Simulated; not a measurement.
# Optical constants of WN2

All numbers below come from an electronic-structure code, DFT PBEsol, scalar-relativistic, plane waves, PAW. Cutoff 420 eV, 12×12×12 k-points (Γ-centred), Gaussian smearing of 0.01 eV. No spin polarisation.

Relaxed structure:
```
W N
1.0
     1.49583    0.86362    5.15195
    -1.49583    0.86362    5.15195
     0.00000   -1.72723    5.15195
W N
1 2
Cartesian
  0.0000 0.0000 0.0000
  0.0000 0.0000 4.1146
  0.0000 0.0000 11.3412
```

Spin–orbit coupling is left out, which matters for heavy elements.

Independent-particle response (no local fields, no excitons) on a 24×24×24 mesh, broadened by 0.1 eV. Light polarised along y. The bands above those solved add 0.13 to ε₁ at zero frequency; that share is added as a constant.

Question: Tabulate n, κ, the reflectivity and the absorption coefficient against photon energy.

Answer:
```
E (eV) n     κ     R  α (10⁵ cm⁻¹)
   0.3  6.19  0.16  0.52          0.05
   0.7  4.58  1.82  0.47          1.29
   1.1  4.34  1.19  0.42          1.32
   1.5  4.72  1.88  0.48          2.85
   1.9  3.72  1.59  0.40          3.06
   2.3  3.92  1.72  0.42          4.00
   2.7  3.61  1.92  0.42          5.25
   3.1  4.13  1.67  0.43          5.25
   3.5  3.80  3.09  0.53         10.96
   3.9  3.04  2.99  0.52         11.82
   4.3  2.04  3.02  0.56         13.16
   4.7  1.45  2.36  0.50         11.26
   5.1  1.58  1.74  0.35          8.99
   5.5  1.95  1.76  0.34          9.82
   5.9  1.60  1.68  0.33         10.05
   6.3  1.77  1.12  0.21          7.14
   6.7  2.48  1.22  0.27          8.29
   7.1  2.41  1.93  0.37         13.90
   7.5  1.89  1.79  0.35         13.60
   7.9  1.84  1.69  0.33         13.55
   8.3  1.98  1.65  0.32         13.89
   8.7  2.00  1.93  0.37         17.06
   9.1  1.38  2.03  0.44         18.75
   9.5  1.75  2.12  0.42         20.44
   9.9  1.09  2.42  0.57         24.23
```

Question: Where is the highest local maximum of ε₂ between 0.3 and 10 eV?

Answer: At 0.5 eV, where ε₂ = 24.4.

Question: How do the static value and the gaps compare?

Answer: ε₁(0) = 30.60; on the self-consistent k mesh the Kohn–Sham gap is 0.22 eV and the least direct gap 0.40 eV.

Cost: 1 run of about 6.2 core-minutes, on Intel Xeon Platinum 8488C (Sapphire Rapids) (shared hosts).